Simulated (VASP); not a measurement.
**VPbO3: equation of state with PBE**

The system is VPbO3.

```
CELL_PARAMETERS angstrom
3.93257 0.00000 0.00000
0.00000 3.93257 0.00000
0.00000 0.00000 3.93257
ATOMIC_POSITIONS crystal
Pb 0.00000 0.00000 0.00000
V 0.50000 0.50000 0.50000
O 0.50000 0.00000 0.50000
O 0.50000 0.50000 0.00000
O 0.00000 0.50000 0.50000
```

The cell comes from a database or a generator and needn't be the stable form of this composition.

| Property | Result |
| --- | --- |
| Program | VASP 6.6.1 |
| Task | equation of state |
| Functional | PBE |
| Potentials or basis | VASP PAW PBE potentials, release 64 (Pb_d, V_sv, O) |
| Cutoff | 520 eV |
| k mesh | 7 × 7 × 7 |
| Occupations | fermi-dirac, width 0.05 eV |
| Spin | collinear spin, ferromagnetic start |
| Starting moments | [0.0, 2.0, 0.0, 0.0, 0.0] μB |
| Further INCAR settings | ALGO = Normal; EDIFF = 1e-07; NBANDS = 34 |

```json
{
  "Equilibrium volume": "11.85 Å³/atom",
  "Bulk modulus": "183 GPa",
  "Pressure derivative of the bulk modulus": "4.6"
}
```

Energy against volume, from the lowest point:
```tsv
volume (Å³/atom)	energy (meV/atom)
11.434	8.69
11.677	1.23
11.920	0.00
12.164	4.25
12.407	13.43
12.650	27.04
12.893	44.52
```

All runs of the series together: 10 min on 1 thread of Intel(R) Xeon(R) Platinum 8488C (Sapphire Rapids), with other jobs on the host.

Spin-orbit coupling is left out, which matters for the levels of Pb.
